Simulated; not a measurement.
Runs of the program on Pa. The structure is tetragonal, space group I4/mmm (No. 139). Conventional cell: a = 3.925 Å, b = 3.925 Å, c = 3.238 Å, α = 90.00°, β = 90.00°, γ = 90.00°. Pa (site symmetry 4/mmm) has 10 Pa at 3.21 to 3.24 Å as nearest neighbours.

```csv
task,level,potentials or basis,spin,cell,k mesh,cutoff (eV),smearing,basis error allowed,gap on the mesh (eV),pressure (GPa)
electron localisation function,PBE,all-electron PAW datasets made for the crystal,off,volume scaled by 1.25,11 × 11 × 11,280,gaussian 0.1 eV,-,none,(a)
single point,PBE,"all-electron LAPW, scalar-relativistic",off,as given,7 × 7 × 7,191,fermi-dirac 0.03 eV,0.002 eV/atom,none,-2.1
projected density of states,BLYP+D3(BJ)+ATM,"all-electron LAPW, relativistic spinors","SOC, no magnetisation",as given,8 × 8 × 8,239,fermi-dirac 0.025 eV,0.001 eV/atom,-,-2.1
single point,PBE,"all-electron LAPW, scalar-relativistic",off,cell strained at random at fixed volume,11 × 11 × 11,218,fermi-dirac 0.05 eV,0.001 eV/atom,none,-0.6
single point,PBE,"all-electron LAPW, scalar-relativistic",off,as given,11 × 11 × 11,207,fermi-dirac 0.05 eV,0.001 eV/atom,none,-0.8
```

Task: Estimate the missing entries.

Result: (a) -14.2.

Caveats: an open f shell can end in a state above the lowest; spin-orbit coupling is left out, which moves the levels of the heavy elements (some runs); the k mesh is thin for a metal, which can move the energy by tens of meV per atom (some runs); pairwise dispersion overbinds metals, which lowers pressure and volume (some runs).

A k mesh can miss the band edges, and rows without SOC leave out spin-orbit coupling on Pa.

A gap of «none» marks a metal or a gap under the smearing width.

The runs don't all hold the same shells in valence.

Cost: 5 timed runs behind this needed 2.2 to 50 s of wall time each (median 10 s), on 2 threads of Arm Neoverse V2 or Intel Xeon 6975P-C (Granite Rapids). Launch command: `dft run input.yaml --threads 2 --pin off --max-ram 5120MiB --backend cpu --events-out ev --progress --plain --runs-dir out`. The hosts were shared, so the times are rough. The program was a development build.
